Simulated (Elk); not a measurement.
# AgBr under changes of volume

One of the cells (23.644 Å³/atom); the others are scaled copies at fixed shape and fractional positions:

```xyz
2
Lattice="0.0000 2.8702 2.8702 2.8702 0.0000 2.8702 2.8702 2.8702 0.0000" Properties=species:S:1:pos:R:3 pbc="T T T"
Ag    0.0000    0.0000    0.0000
Br    2.8702    2.8702    2.8702
```

```yaml
Program: Elk 11.2.3 (patched build)
Functional: PBEsol
Potentials_or_basis: APW+lo converged
rgkmax: 10
k_mesh: 8 × 8 × 8
Occupations: fermi-dirac, width 0.05 eV
Spin: no spin polarisation
```

```csv
volume (Å³/atom),energy over the lowest point (meV/atom),gap on the mesh (eV)
22.225,2.70,0.50
22.698,0.00,0.50
23.171,0.63,0.50
23.644,4.16,0.50
24.116,10.29,0.51
25.062,?,?
```

Question: What does the run at 25.062 Å³/atom give?

Answer: Energy over the lowest point 28.92 meV/atom; gap on the mesh 0.52 eV.

Worked out: A Birch-Murnaghan fit of order 3 (a polynomial in V^(-2/3)) to the other rows has its minimum at 22.84 Å³/atom with B0 = V·E''(V) = 52 GPa and B' = 4.9. It gives 29.17 meV/atom at 25.062 Å³/atom, against the run's 28.92. 

Energies are extrapolated to zero smearing.

A mesh can miss the band edges. Spin-orbit coupling on Ag, Br is left out.

Run times: 6 timed runs behind this (PBEsol equation of state; inputs of 2 atoms) needed 34 to 39 s of wall time each (median 36 s), on 2 threads of Arm Neoverse V2. Launch command: `OMP_NUM_THREADS=2 elk`. The hosts were shared with other jobs.
